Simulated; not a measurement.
MnRh: the effect of functional

Crystal: MnRh.

```
Rh Mn
1.0
     2.83343    0.00000    0.00000
     0.00000    2.83343    0.00000
     0.00000    0.00000    3.62982
Rh Mn
1 1
Direct
  0.50000 0.50000 0.50000
  0.00000 0.00000 0.00000
```

The cell isn't the ideal one: volume scaled by 1.06.

Alike in all runs:

* Program: an electronic-structure code
* Task: single point
* Potentials or basis: all-electron LAPW, scalar-relativistic
* Cutoff: 262 eV (chosen from the basis error)
* Basis error allowed: 0.001 eV/atom
* k mesh: 10 × 10 × 8
* Occupations: fermi-dirac, width 0.05 eV
* Spin: collinear spin, ferromagnetic start
* Starting moments: [0.6, 4.0] μB

Task: One run gave: pressure -15.4 GPa; moment 3.61 μB. Which functional did it use?
A. LDA
B. PBEsol
C. r2SCAN

Result: B.

| functional | pressure (GPa) | moment (μB) |
| --- | --- | --- |
| LDA | -22.6 | 3.44 |
| PBEsol | -15.4 | 3.61 |
| r2SCAN | -5.3 | 4.10 |

Wall time of the runs with 2 atoms in the input: LDA single point, 22 s; PBEsol single point, 25 s; r2SCAN single point, 42 s. They ran on 2 threads of Intel Xeon Platinum 8488C (Sapphire Rapids). This isn't a like-for-like benchmark. The hosts were shared, and the program was a development build.
